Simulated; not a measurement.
Start of a relaxation of LaP₅:

```
La P
1.0
     3.45930    1.99723    3.75651
    -3.45930    1.99723    3.75651
     0.00000   -3.99446    3.75651
La P
1 5
Direct
  0.92846 0.92846 0.92846
  0.71840 0.71840 0.71840
  0.05390 0.73102 0.44541
  0.44541 0.05390 0.73102
  0.73102 0.44541 0.05390
  0.54372 0.54372 0.54372
```

The calculation used DFT PBE, scalar-relativistic, plane waves, PAW. Cutoff 420 eV, Gaussian smearing, Γ-centred meshes. Cell and atoms relax first on a coarse mesh, the cell is then made exact in the group found at 0.06 to 0.08 Å, and last on a converged mesh; the steps can't lower the symmetry of their start. No spin polarisation.

A guess keeps its type if space group and coordination stay and the shape of the cell changes little (axis ratios within about 15 %, angles within 6°); the volume may change.

**Question.** Does this structure survive the relaxation?

**Answer.** It doesn't keep its type. The symmetry stays R3 (No. 146). The volume per atom shrinks by 6.8 %, from 26.0 to 24.2 Å³. The shortest distance goes from 1.97 Å (P–P) to 2.25 Å (P–P). The ratio c/a of the conventional cell changes by a factor of 1.45. Counting neighbours within 15 % of an atom's shortest distance, the start has La 1, P 1/4 and the end La 7, P 2/3. In detail, at the end La has 7 P at 3.01–3.22 Å and 6 P at 3.75–3.85 Å; P on a site of symmetry 3 is surrounded by 3 P at 2.25 Å, 1 P at 3.20 Å, 1 La at 3.22 Å, 3 La at 3.75 Å and 3 P at 3.76 Å; P on a site of symmetry 1 has 2 P at 2.25 Å and 2 La at 3.01–3.05 Å; 1 more site not described.

```
La P
1.0
     2.98342    1.72248    4.70688
    -2.98342    1.72248    4.70688
     0.00000   -3.44496    4.70688
La P
1 5
Cartesian
  0.0000 0.0000 13.1270
  0.0000 0.0000 9.9023
  -2.1874 0.1353 6.1917
  0.9765 -1.9620 6.1917
  1.2109 1.8267 6.1917
  0.0000 0.0000 6.7011
```

Formation energies are uncorrected and refer to the elements' standard structures at the same level. The references include black phosphorus.

**Question.** At what energy does it end?

**Answer.** −0.29 eV/atom.

The last run used a 6×6×6 mesh for its 6-atom cell and Gaussian smearing of 0.10 eV. The reference form of P is held partly by dispersion forces, which this level lacks. A structure relaxed within its symmetry needn't be a true minimum. Another cell of the same search, in Cm, lies 50 meV/atom lower, so this cell isn't the stable form at this level. A cell as deposited in COD, relaxed alike (P2_1/m), lies 263 meV/atom below the lowest cell that the search refined.

In counts of neighbours, a slash parts the counts of unlike sites.

Timing: 4 of the runs behind this (PBE cell relaxation; inputs of 6 to 12 atoms) took 1.8 to 20 min of wall time each, on one thread of Intel Xeon at 2.5 GHz (Skylake/Cascade Lake). Launch command: `dft run input.yaml --threads 1 --pin off --max-ram 2560MiB --backend cpu --events-out ev --progress --plain --runs-dir out`. The hosts were shared, so the times are rough. The program was a development build.
